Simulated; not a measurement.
SiGe: where the heat goes in a short trajectory

All numbers below come from an electronic-structure code, DFT PBEsol, scalar-relativistic, plane waves, PAW. Settings: plane waves to 420 eV, k-mesh 2×2×2 (shifted by 0.5, 0.5, 0.5 steps), Fermi–Dirac smearing 0.1 eV. The mesh is coarse. No spin polarisation.

16 atoms start on the lattice sites below (V = 354.2 Å³, 1.04 times the source cell's; static pressure -3.03 GPa, largest force component 0.02 eV/Å) with velocities drawn for 1200 K; Nosé–Hoover thermostat aiming at the same temperature, at which the real crystal may have melted, fixed cell, 63 steps of 6 fs.

```xyz
16
Lattice="5.6159 0.0000 5.6159 5.6159 5.6159 0.0000 0.0000 5.6159 5.6159" Properties=species:S:1:pos:R:3 pbc="T T T"
Si    0.0000    0.0000    0.0000
Si    2.8079    2.8079    0.0000
Si    2.8079    0.0000    2.8079
Si    5.6159    2.8079    2.8079
Si    0.0000    2.8079    2.8079
Si    2.8079    5.6159    2.8079
Si    2.8079    2.8079    5.6159
Si    5.6159    5.6159    5.6159
Ge    4.2119    4.2119    4.2119
Ge    7.0198    7.0198    4.2119
Ge    7.0198    4.2119    7.0198
Ge    9.8278    7.0198    7.0198
Ge    4.2119    7.0198    7.0198
Ge    7.0198    9.8278    7.0198
Ge    7.0198    7.0198    9.8278
Ge    9.8278    9.8278    9.8278
```

| t (fs) | T (K) | kinetic energy (meV/atom) | potential energy over the first frame (meV/atom) | P with the kinetic part (GPa) |
| --- | --- | --- | --- | --- |
| 0.0 | 1200 | 145.4 | 0.0 | -2.28 |
| 24.0 | 332 | 40.2 | 110.0 | -1.59 |
| 48.0 | 851 | 103.1 | 50.5 | -2.47 |
| 72.0 | 376 | 45.6 | 120.1 | -2.46 |
| 96.0 | 904 | 109.6 | 67.3 | -3.22 |
| 120.0 | 190 | 23.0 | 166.4 | -2.16 |
| 144.0 | 1038 | 125.8 | 71.1 | -2.63 |
| 168.0 | 667 | 80.8 | 129.5 | -1.81 |
| 192.0 | 1036 | 125.5 | 93.6 | -1.91 |
| 216.0 | 904 | 109.6 | 121.0 | -1.61 |
| 240.0 | 1290 | 156.3 | 88.3 | -2.02 |
| 264.0 | 761 | 92.2 | 167.0 | -1.46 |
| 288.0 | 1131 | 137.0 | 134.3 | -1.94 |
| 312.0 | 1145 | 138.7 | 147.2 | -1.96 |
| 336.0 | 1156 | 140.1 | 159.0 | -1.84 |
| 360.0 | 1026 | 124.3 | 189.9 | -1.41 |

T counts 3N − 3 degrees of freedom. Means over every step of the second half, not only the rows shown: T = 1066 K, kinetic energy 129.2 meV/atom, potential energy 141.2 meV/atom, P = -1.75 GPa.

Problem. Does the potential energy follow equipartition for harmonic vibrations?

Solution. In a harmonic crystal each vibration holds as much potential as kinetic energy on average, here 129.2 meV/atom. The run has 141.2, a ratio of 1.09. That is near one, as for a crystal vibrating about its sites. The time step adds a little: a Verlet scheme lowers a mode's mean kinetic energy against its potential energy by the factor 1 − (ωΔt)²/4. So short a run gives a rough mean. Electronic entropy is part of the potential energy at this smearing.

Problem. Split the rise of pressure into the kinetic part and the rest. Can a thermal Grüneisen parameter be estimated?

Solution. The program counts the kinetic part as N k_B T/V = 0.67 GPa. The pressure lies 1.28 GPa over the static one in all, so the forces add 0.61 GPa. For a harmonic mode with ω ∝ V^(−γ) and an amplitude that scales with the cell, the forces add (2γ − 2/3)U/V, which needs no equipartition; when U equals the kinetic energy K, this and the kinetic part 2K/(3V) sum to the Mie–Grüneisen γE_th/V. With U = N × 141.2 meV, γ = 1/3 + V ΔP_forces/(2U) = 0.63, for harmonic vibrations a mean over the modes weighted by their potential energy, for uniform scaling of the cell (in a layered or otherwise anisotropic crystal this differs from γ under hydrostatic pressure). Most solids fall between 1 and 3, and tetrahedral, framework and layered ones often lower; anharmonic motion and pressure swings in a cell of 16 atoms make this value uncertain by tenths or more.

Cost: 1 run of about 5.9 core-minutes (earlier runs that led there not counted), on Intel Xeon 6975P-C (Granite Rapids) (shared hosts).